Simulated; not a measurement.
## Stress against strain in InSe

```yaml
crystal:
  lattice:
    - [5.86790, -2.05500, 0.00000]
    - [5.86790, 2.05500, 0.00000]
    - [-1.59942, 0.00000, 4.32366]
  atoms:
    - { symbol: In, position: [0.88400, 0.88400, 0.00500] }
    - { symbol: In, position: [0.11600, 0.11600, 0.99500] }
    - { symbol: Se, position: [0.66000, 0.66000, 0.64200] }
    - { symbol: Se, position: [0.34000, 0.34000, 0.35800] }
```

Atom numbers follow the list: In1, In2, Se3, Se4.

The cell is COD entry 1540841, as deposited and not checked against the literature; nothing was relaxed.

No spin–orbit coupling, which matters for the heavy atoms here.

All numbers below come from DFT, PBEsol, all-electron LAPW, scalar-relativistic.

The runs use a Γ-centred 7×7×6 k mesh, Fermi–Dirac smearing of 0.02 eV, basis error target 0.5 meV/atom, no spin polarisation.

The strain is applied along the Cartesian axes of the cell as listed (the other components stay zero). Fractional coordinates are held (clamped ions).

σ is the change of stress from the unstrained cell, whose pressure is -0.14 GPa (positive in compression); in σ tension is positive, so slopes are stress–strain coefficients at that pressure.

Only quantities that a quadratic follows smoothly over the whole series are listed; rougher ones are left out.

```
    εzz  σzz (GPa)  σxx (GPa)
-0.0300      -2.27      -1.59
-0.0200      -1.48      -1.03
-0.0100      -0.72      -0.50
 0.0000       0.00       0.00
 0.0200       1.36       0.92
 0.0300       1.99       1.33
```

Problem. Fit the series and read off the stiffness at zero strain.

Solution. Least-squares fits y = p0 + p1 x + p2 x² to the rows give σzz (GPa): p1 = 71, p2 = -160; σxx (GPa): p1 = 48.7, p2 = -150. So C33 = 71 GPa and C13 = 49 GPa, for these axes.

Problem. One run, at εzz = 0.0100, is withheld. Predict its row.

Solution. The fits give 0.70, 0.47; the run gave 0.69, 0.47.

Run times: 7 timed runs behind this (inputs of 4 atoms) took 3.1 to 3.4 min of wall time each (median 3.3 min), on one thread of Arm Neoverse V1 or Arm Neoverse V2. Launch command: `dft run input.yaml --threads 1 --pin off --max-ram 6144MiB --backend cpu --events-out ev --progress --plain --runs-dir out`. The hosts were shared with other jobs. The program was a development build.
